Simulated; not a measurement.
## Formation energy of Na3PaF8

Computed with an electronic-structure code (plane waves, PAW, 420 eV cutoff): PBE, scalar-relativistic, no spin polarisation, 6×6×6 k-mesh, Gaussian smearing of 0.05 eV. The datasets are the program's generated set soft_2.

The chain of runs began from a cell as deposited in COD, expanded in volume.

Symmetry: I4/mmm, No. 139, tetragonal system. The conventional cell has a = 5.539 Å, b = 5.539 Å, c = 11.034 Å, α = 90.00°, β = 90.00°, γ = 90.00°. Around Na (site symmetry -4m2) lie 8 F at 2.46 Å. Na (site symmetry 4/mmm) has 8 F at 2.46 Å as nearest neighbours. Pa (site symmetry 4/mmm) is surrounded by 8 F at 2.22 Å. Around F (site symmetry m) lie 1 Pa at 2.22 Å and 3 Na at 2.46 Å. (Shells end 15 % past the nearest neighbour.)

The elements were computed in their standard states (gases as isolated molecules) with the same datasets, cutoff and functional (metals past bismuth relaxed, though not below 94.5 % of their measured volumes, the rest of the way estimated from pressure and bulk modulus). Absolute energies hang on the potentials; compare differences alone.

Energy of the relaxed cell (12 atoms, smearing extrapolated to zero): -24592.002 eV. Elements, in eV/atom: Na -1486.415, Pa -13647.811, F -805.594.

What is the formation energy?

[-24592.002 − (3 × -1486.415 + 1 × -13647.811 + 8 × -805.594)] / 12 = -3.35 eV/atom, or -323 kJ per mole of atoms.

The value is for 0 K, without zero-point energy and without any correction for the binding of gas molecules. Uncorrected semilocal values for oxides, chalcogenides and halides often miss by tenths of an eV an atom. A negative value shows stability against the elements alone, not against other compounds or structures.

No spin–orbit coupling, a notable omission for heavy elements. The relaxed cell is 5 % larger in volume than the cell of this structure in the Crystallography Open Database (13.38 Å³/atom, 2014).

Wall times with 12 atoms in the input, where recorded: PBE fixed-volume relaxation (7 runs), 14 to 16 s each; PBE single point, 18 s. They ran on 8 threads (processor not recorded). Each time covers all that its run computed. The program was a development build.
